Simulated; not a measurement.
## SeO2: gradients before and after relaxing the atoms

Start: a COD entry, atoms as given.

```yaml
crystal:
  lattice:
    - [8.35300, 0.00000, 0.00000]
    - [0.00000, 8.35300, 0.00000]
    - [0.00000, 0.00000, 5.05100]
  atoms:
    - { symbol: Se, position: [0.13300, 0.20700, 0.00000] }
    - { symbol: Se, position: [0.79300, 0.13300, 0.50000] }
    - { symbol: Se, position: [0.86700, 0.79300, 0.00000] }
    - { symbol: Se, position: [0.20700, 0.86700, 0.50000] }
    - { symbol: Se, position: [0.63300, 0.29300, 0.00000] }
    - { symbol: Se, position: [0.29300, 0.36700, 0.50000] }
    - { symbol: Se, position: [0.36700, 0.70700, 0.00000] }
    - { symbol: Se, position: [0.70700, 0.63300, 0.50000] }
    - { symbol: O, position: [0.35800, 0.85800, 0.25000] }
    - { symbol: O, position: [0.14200, 0.35800, 0.75000] }
    - { symbol: O, position: [0.64200, 0.14200, 0.25000] }
    - { symbol: O, position: [0.85800, 0.64200, 0.75000] }
    - { symbol: O, position: [0.64200, 0.14200, 0.75000] }
    - { symbol: O, position: [0.85800, 0.64200, 0.25000] }
    - { symbol: O, position: [0.35800, 0.85800, 0.75000] }
    - { symbol: O, position: [0.14200, 0.35800, 0.25000] }
    - { symbol: O, position: [0.42500, 0.32000, 0.00000] }
    - { symbol: O, position: [0.68000, 0.42500, 0.50000] }
    - { symbol: O, position: [0.57500, 0.68000, 0.00000] }
    - { symbol: O, position: [0.32000, 0.57500, 0.50000] }
    - { symbol: O, position: [0.92500, 0.18000, 0.00000] }
    - { symbol: O, position: [0.18000, 0.07500, 0.50000] }
    - { symbol: O, position: [0.07500, 0.82000, 0.00000] }
    - { symbol: O, position: [0.82000, 0.92500, 0.50000] }
```

Atom numbers follow the list; atoms alike are taken as one site, whose name carries the number of the first.

Method: Kohn–Sham DFT, PBE, plane waves and PAW, scalar-relativistic, 420 eV cutoff, Γ-centred 3×3×4 k-points, Fermi–Dirac smearing 0.02 eV.

The largest force at the start is 2.5 eV/Å. Relaxing the ions at fixed cell moves them by 0.123 Å at most (atom 12, O) and 0.097 Å rms. End positions:

```
CELL_PARAMETERS angstrom
8.35300 0.00000 0.00000
0.00000 8.35300 0.00000
0.00000 0.00000 5.05100
ATOMIC_POSITIONS crystal
Se 0.13014 0.21118 0.00000
Se 0.78882 0.13014 0.50000
Se 0.86986 0.78882 0.00000
Se 0.21118 0.86986 0.50000
Se 0.63014 0.28882 0.00000
Se 0.28882 0.36986 0.50000
Se 0.36986 0.71118 0.00000
Se 0.71118 0.63014 0.50000
O 0.36842 0.86842 0.25000
O 0.13158 0.36842 0.75000
O 0.63158 0.13158 0.25000
O 0.86842 0.63158 0.75000
O 0.63158 0.13158 0.75000
O 0.86842 0.63158 0.25000
O 0.36842 0.86842 0.75000
O 0.13158 0.36842 0.25000
O 0.43611 0.32607 0.00000
O 0.67393 0.43611 0.50000
O 0.56389 0.67393 0.00000
O 0.32607 0.56389 0.50000
O 0.93611 0.17393 0.00000
O 0.17393 0.06389 0.50000
O 0.06389 0.82607 0.00000
O 0.82607 0.93611 0.50000
```

```tsv
site	atom	moved (Å)	first shell before	first shell after	V_zz before (10²¹ V/m²)	η before
Se	1	0.042	3 O at 1.75–1.79 Å	3 O at 1.65–1.82 Å	-32.9	0.25
O9	9	0.123	2 Se at 1.79 Å, angle 124°	2 Se at 1.82 Å, angle 119°	15.59	0.78
O17	17	0.106	1 Se at 1.75 Å	1 Se at 1.65 Å	15.37	0.22
```

Question: How do the gradients change?

Answer: 

| site | atom | V_zz after | η after | change of V_zz |
| --- | --- | --- | --- | --- |
| Se | 1 | -35.4 | 0.23 | -2.51 |
| O9 | 9 | -14.46 | 0.94 | – |
| O17 | 17 | 13.39 | 0.32 | -1.98 |

The largest change of V_zz along a kept axis is on Se, from -32.9 to -35.4. In per cent, |V_zz| changes by +8 on Se, -13 on O (all sites that start above 0.5, bar those whose gradient vanishes or changes sign or whose main axis turns by over 40°). On O9 the largest principal value lies along another axis in the second run, so the two V_zz can't be compared directly.

Before: At this cell the principal stresses reach 5 GPa in size with PBE, which can matter for small gradients.

Timing: of two timed runs behind this (inputs of 24 atoms), the shorter needed 54 s of wall time and the longer 4.1 min, on one thread of Arm Neoverse V1. Launch command: `dft run input.yaml --threads 1 --pin off --max-ram 3072MiB --backend cpu --events-out ev --progress --plain --runs-dir out`. The hosts were shared, so the times are rough. The program was a development build.
